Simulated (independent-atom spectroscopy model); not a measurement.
Microprobe k-ratios of Sn₄Au

Material: Sn₄Au, density 8.984 g/cm³ (from a cell in the Crystallography Open Database). k-ratios are calculated against notional pure-element standards by Monte Carlo with 8000 tracks; absorption is included, secondary fluorescence is not, and H to Be give no line.

Input settings:

```yaml
task: "epma"
elements: ["Sn", "Au"]
counts: [4, 1]
density: 8.984   # g/cm^3
beam_energy: 10.0   # keV
take_off_angle: 40   # deg
```

Beam 10 keV at normal incidence, take-off angle 40°.

```
 line  mass share (%)  k-ratio  k / mass fraction  escaping fraction  mean depth (nm)
Sn Lα            70.7    0.700               0.99               0.91               86
Au Mα            29.3    0.259               0.88               0.84               99
```

Run: 0.42 s of CPU time on 1 thread of Intel(R) Xeon(R) Processor @ 2.60GHz (shared host), peak memory 0.87 GiB. The time includes the standards where they had not yet been cached.
